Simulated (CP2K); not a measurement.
Here is a CP2K 2026.2 calculation.

Contents of cr_scf.inp:

```
&GLOBAL
  PROJECT cr_scf
  RUN_TYPE ENERGY_FORCE
  PRINT_LEVEL LOW
&END GLOBAL
&FORCE_EVAL
  METHOD QS
  STRESS_TENSOR ANALYTICAL
  &DFT
    BASIS_SET_FILE_NAME BASIS_MOLOPT_UCL
    POTENTIAL_FILE_NAME GTH_POTENTIALS
    UKS T
    MULTIPLICITY 11
    &MGRID
      CUTOFF 500
      REL_CUTOFF 60
      NGRIDS 5
    &END MGRID
    &QS
      METHOD GPW
      EPS_DEFAULT 1.0E-10
    &END QS
    &KPOINTS
      SCHEME MONKHORST-PACK 11 11 6
      GAMMA_CENTERED T
      SYMMETRY T
      SYMMETRY_BACKEND SPGLIB
    &END KPOINTS
    &SCF
      SCF_GUESS ATOMIC
      EPS_SCF 1.0E-6
      MAX_SCF 150
      ADDED_MOS 16 26
      CHOLESKY OFF
      EPS_EIGVAL 1.0E-7
      &DIAGONALIZATION ON
        ALGORITHM STANDARD
      &END DIAGONALIZATION
      &MIXING ON
        METHOD PULAY_MIXING
        ALPHA 0.4
        BETA 1.5
        NBUFFER 6
      &END MIXING
      &SMEAR ON
        METHOD FERMI_DIRAC
        ELECTRONIC_TEMPERATURE [K] 580.226
      &END SMEAR
    &END SCF
    &XC
      &XC_FUNCTIONAL
        &PBE
          PARAMETRIZATION PBESOL
        &END PBE
      &END XC_FUNCTIONAL
    &END XC
    &PRINT
      &KPOINTS ON
      &END KPOINTS
      &MULLIKEN ON
      &END MULLIKEN
      &MO ON
        ENERGIES T
        OCCUPATION_NUMBERS T
        &EACH
          QS_SCF 0
        &END EACH
        ADD_LAST NUMERIC
      &END MO
      &LOWDIN ON
      &END LOWDIN
      &HIRSHFELD ON
        SHAPE_FUNCTION DENSITY
      &END HIRSHFELD
      &E_DENSITY_CUBE ON
        STRIDE 2
      &END E_DENSITY_CUBE
      &V_HARTREE_CUBE ON
        STRIDE 2
      &END V_HARTREE_CUBE
      &ELF_CUBE ON
        STRIDE 2
      &END ELF_CUBE
    &END PRINT
  &END DFT
  &SUBSYS
    &CELL
      A 2.7140000000 0.0000000000 0.0000000000
      B -1.3570000000 2.3503929459 0.0000000000
      C 0.0000000000 0.0000000000 4.4100000000
      PERIODIC XYZ
    &END CELL
    &COORD
      SCALED
      Cr  0.6666666667 0.3333333333 0.7500000000
      Cr  0.3333333333 0.6666666667 0.2500000000
    &END COORD
    &KIND Cr
      BASIS_SET TZVP-MOLOPT-SR-GTH-q14
      POTENTIAL GTH-PBE-q14
      MAGNETIZATION 4.5
    &END KIND
    &PRINT
      &ATOMIC_COORDINATES ON
      &END ATOMIC_COORDINATES
      &CELL ON
      &END CELL
    &END PRINT
  &END SUBSYS
  &PRINT
    &FORCES ON
    &END FORCES
    &STRESS_TENSOR ON
    &END STRESS_TENSOR
  &END PRINT
&END FORCE_EVAL
```

Potentials or basis: GTH_POTENTIALS Cr GTH-PBE-q14; TZVP-MOLOPT-SR-GTH basis.

Command:

```sh
$ OMP_NUM_THREADS=1 cp2k.psmp -i cr_scf.inp -o cr_scf.out
```

(1) Predict the band gap on the k mesh.

(2) What does it give for the absolute moment?

(3) Estimate the pressure.

(4) What does it give for the net moment?

Answers

(1) none (metal or under the smearing width).

(2) 2.35 μB per cell.

(3) -29.9 GPa.

(4) 2.35 μB per cell.

Caveat: the pressure on the cell as given is tens of GPa; the potentials were made for another functional, which shifts forces and pressure; the basis of atomic orbitals isn't converged, which shifts pressures, moduli and gaps.

Time and hardware: the PBEsol single point behind this (2 atoms in its input) took 9.6 min (wall time) on one thread of Arm Neoverse V2. The host was shared with other jobs, which can slow a run.
